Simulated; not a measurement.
Level of theory: DFT, PBE, all-electron PAW with datasets made for the crystal, scalar-relativistic.

Fixed geometries (conventional cell, sites, source; prototypes and MP cells may be hypothetical) and settings:

GdNi5: P6/mmm, a = 4.90 Å, b = 4.90 Å, c = 3.97 Å, α = 90.00°, β = 90.00°, γ = 120.00°; Gd 1a (0.000 0.000 0.000), Ni 3g (0.500 0.000 0.500), Ni 2c (0.333 0.667 0.000); COD 1522365, reported; 7×7×7 k mesh, smearing 0.05 eV, cell moment 8.5 μB from parallel starts
YbNi5: P6/mmm, a = 4.84 Å, b = 4.84 Å, c = 3.96 Å, α = 90.00°, β = 90.00°, γ = 120.00°; Yb 1a (0.000 0.000 0.000), Ni 3g (0.500 0.000 0.500), Ni 2c (0.333 0.667 0.000); COD 1523790, reported; 7×7×8 k mesh, smearing 0.03 eV, cell moment 2.3 μB from parallel starts
FeNi: P4/mmm, a = 2.53 Å, b = 2.53 Å, c = 3.58 Å, α = 90.00°, β = 90.00°, γ = 90.00°; Fe 1a (0.000 0.000 0.000), Ni 1d (0.500 0.500 0.500); COD 9010017, reported; 16×16×11 k mesh, smearing 0.05 eV, cell moment 3.3 μB from parallel starts
YNi2: Fd-3m, a = 7.17 Å, b = 7.17 Å, c = 7.17 Å, α = 90.00°, β = 90.00°, γ = 90.00°; Y 8a (0.500 0.000 0.500), Ni 16d (0.125 0.625 0.125); COD 1538660, reported; 8×8×8 k mesh, smearing 0.08 eV, cell moment 0.0 μB from parallel starts

The contact density is the mean electron density over the nuclear volume; datasets are made for each crystal, so small differences are uncertain.

Semilocal functionals without a Hubbard term describe localised f shells poorly; where the shell is localised, the real material differs.

Semilocal functionals give too small gaps and can close them; gaps under 0.4 eV may also close off the mesh.

No spin–orbit coupling, which matters for the heavy atoms here.

The table gives the contact density at Ni, relative to GdNi5 (P6/mmm, site g).

| compound | Δρ(0) | gap |
| --- | --- | --- |
| GdNi5 (P6/mmm, site g) | 0.00 e/Å³ | none |
| YbNi5 (P6/mmm, site c) | ? | none |
| FeNi (P4/mmm) | ? | none |
| YNi2 (Fd-3m) | -0.83 e/Å³ | none |

Problem. Give the missing entry: row "FeNi (P4/mmm)", column "Δρ(0)".

Solution. -2.84 e/Å³.

Problem. Fill in "Δρ(0)" for the row "YbNi5 (P6/mmm, site c)".

Solution. -0.78 e/Å³.

Timing: 4 timed runs behind this (inputs of 2 to 6 atoms) took 84 s to 4 min of wall time each, on 1 to 2 threads (processor not recorded). The program was a development build.
